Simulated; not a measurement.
# Cu: the effect of functional

Crystal: Cu.

```
Cu
1.0
     1.24236   -4.05437    0.00000
     1.24236    4.05437    0.00000
     0.00000    0.00000    2.52405
Cu
2
Cartesian
  1.2424 -2.9689 1.8930
  1.2424 2.9689 0.6310
```

This isn't the form of Cu at room conditions, which is fcc.

The cell isn't the ideal one: volume scaled by 1.06.

Alike in all runs:

| Quantity | Value |
| --- | --- |
| Program | unnamed code |
| Task | single point |
| Potentials or basis | all-electron LAPW, scalar-relativistic |
| Cutoff | 315 eV (chosen from the basis error) |
| Basis error allowed | 0.001 eV/atom |
| k mesh | 11 × 11 × 11 |
| Occupations | fermi-dirac, width 0.05 eV |
| Spin | no spin polarisation |

| functional | pressure (GPa) | largest force (eV/Å) |
| --- | --- | --- |
| LDA | -14.2 | 0.11 |
| PBEsol | -8.8 | 0.07 |
| r2SCAN | ? | ? |

Q: What does the run with functional r2SCAN give?

A: Pressure -7.3 GPa; largest force 0.06 eV/Å.

Wall-clock times with 2 atoms in the input: PBEsol single point, 87 s; r2SCAN single point, 96 s; LDA single point, 99 s. They ran on one thread of Intel Xeon at 2.5 GHz (Skylake/Cascade Lake). This isn't a like-for-like benchmark. The hosts were shared with other jobs. The program was a development build.
